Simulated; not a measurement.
# AlCu3: the cost of one run

Computed with an electronic-structure code (DFT PBEsol, scalar-relativistic, plane waves, PAW, unless a step's input says otherwise).

2 further runs of the same task are left out: 2 set aside as unsound or not needed.

**1. The structure to begin with**

Symmetry: Pmmn, No. 59, orthorhombic system. Conventional cell: a = 4.176 Å, b = 5.118 Å, c = 4.473 Å, α = 90.00°, β = 90.00°, γ = 90.00°. Around Al (site symmetry mm2) lie 12 Cu at 2.56 to 2.58 Å. Cu (site symmetry mm2) has 8 Cu at 2.56 to 2.59 Å and 4 Al at 2.56 Å as nearest neighbours. Cu (site symmetry m) has 8 Cu at 2.55 to 2.59 Å and 4 Al at 2.56 to 2.58 Å as nearest neighbours.

As a file:

```cif
data_structure
_symmetry_space_group_name_H-M 'P 1'
_symmetry_Int_Tables_number 1
_cell_length_a 4.1756
_cell_length_b 5.1183
_cell_length_c 4.4727
_cell_angle_alpha 90.000
_cell_angle_beta 90.000
_cell_angle_gamma 90.000
_cell_volume 95.59
loop_
_atom_site_label
_atom_site_type_symbol
_atom_site_fract_x
_atom_site_fract_y
_atom_site_fract_z
_atom_site_occupancy
Al1 Al 0.00000 0.00000 0.66423 1
Al2 Al 0.50000 0.50000 0.33577 1
Cu1 Cu 0.00000 0.50000 0.66808 1
Cu2 Cu 0.50000 0.00000 0.33192 1
Cu3 Cu 0.00000 0.25102 0.16391 1
Cu4 Cu 0.00000 0.74898 0.16391 1
Cu5 Cu 0.50000 0.24898 0.83609 1
Cu6 Cu 0.50000 0.75102 0.83609 1
```

It goes back to an entry of the Materials Project, which need not be the stable form.

It is the result of an earlier relaxation at this level (volume 11.95 Å³/atom; gap on the mesh: none (metal)).

**2. Zero of energy**

Reference values: F = -40583.3798 eV; pressure -0.01 GPa; largest force 0.005 eV/Å; gap on the mesh none (metal). It was computed beforehand with the settings of the runs below.

**3. Setting up random displacements**

All atoms are moved at random with no net shift, in some cells together with a random strain.

**4. rms move = 0.090 Å**

Input file input.yaml:

```yaml
crystal:
  lattice:
    - [4.1411502043, 0.0181316262, -0.0045698837]
    - [0.0222249685, 5.1110923324, 0.0021229647]
    - [-0.0048950118, 0.0018551839, 4.5027831712]
  atoms:
    - { symbol: Al, position: [-0.0023922612, 0.006273631, 0.6813742202] }
    - { symbol: Al, position: [0.4935433059, 0.4945212947, 0.3524763737] }
    - { symbol: Cu, position: [0.0071094271, 0.4977455477, 0.645670264] }
    - { symbol: Cu, position: [0.4768130908, -0.0189281927, 0.3294058411] }
    - { symbol: Cu, position: [0.0110619713, 0.2450374993, 0.1656631004] }
    - { symbol: Cu, position: [0.0058157432, 0.7506977545, 0.1550242624] }
    - { symbol: Cu, position: [0.4946449888, 0.2676610526, 0.827556833] }
    - { symbol: Cu, position: [0.5134037342, 0.7569914128, 0.8428291053] }
basis:
  ecutwfc: 420
kpoints:
  mp_grid: { grid: [10, 8, 10] }
hamiltonian:
  xc: pbesol
scf:
  occupations: { method: gaussian, width: 0.15 }
output:
  forces: true
  stress: true
  eigenvalues: true
```

Started as:

```sh
$ dft run input.yaml --threads 2 --pin off --max-ram 5120MiB --backend cpu --events-out ev --progress --plain --runs-dir out
```

**Question.** How long does this run take on 2 threads of Intel Xeon Platinum 8375C at 2.90GHz (Ice Lake), shared host, and how much memory does it need?

About 96 s, with a peak of 1.9 GiB.
